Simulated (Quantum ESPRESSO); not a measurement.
## BaO under changes of volume

One of the cells (21.008 Å³/atom); the others are scaled copies at fixed shape and fractional positions:

```
CELL_PARAMETERS angstrom
3.81863 0.00000 0.00000
-1.90932 3.30703 0.00000
0.00000 0.00000 6.65420
ATOMIC_POSITIONS crystal
Ba 0.66667 0.33333 0.75000
Ba 0.33333 0.66667 0.25000
O 0.00000 0.00000 0.00000
O 0.00000 0.00000 0.50000
```

The cell comes from a database or a generator and needn't be the stable form of this composition.

| Property | Result |
| --- | --- |
| Program | Quantum ESPRESSO 7.5 |
| Functional | LDA |
| Potentials or basis | GBRV 1.5 LDA |
| Cutoff | 612 eV |
| Density cutoff | 4898 eV |
| k mesh | 8 × 8 × 4 |
| Occupations | fermi-dirac, width 0.05 eV |
| Spin | no spin polarisation |

```tsv
volume (Å³/atom)	energy over the lowest point (meV/atom)	pressure (GPa)	gap on the mesh (eV)
19.747	0.00	-0.9	2.39
20.168	4.30	-2.5	2.39
20.588	?	?	?
21.008	24.51	-5.2	2.37
21.428	39.54	-6.4	2.37
21.848	57.38	-7.4	2.36
22.268	77.70	-8.3	2.35
```

What does the run at 20.588 Å³/atom give?

Energy over the lowest point 12.64 meV/atom; pressure -4.0 GPa; gap on the mesh 2.38 eV.

Worked out: A Birch-Murnaghan fit of order 3 (a polynomial in V^(-2/3)) to the other rows has its minimum at 19.56 Å³/atom, just outside them, with B0 = V·E''(V) = 85 GPa and B' = 4.6 at fixed shape and positions, which overstates the stiffness. It gives 12.62 meV/atom at 20.588 Å³/atom, against the run's 12.64, and -dE/dV = -3.9 GPa, against -4.0. A straight line through the other rows of the gap, of slope -0.337 eV per unit of ln V, gives 2.38 eV, against the run's 2.38.

Energies are extrapolated to zero smearing.

Caveats: spin-orbit coupling is left out, which moves the levels of the heavy elements.

A mesh can miss the band edges.

Time and hardware: 7 timed runs behind this (LDA single point; inputs of 4 atoms) needed 17 to 20 s of wall time each (median 20 s), on 2 MPI ranks of Intel Xeon 6975P-C (Granite Rapids). Launch command: `OMP_NUM_THREADS=1 mpirun -n 2 pw.x -nk 2 -in pw.in > pw.out`. The hosts were shared with other jobs, which can slow a run.
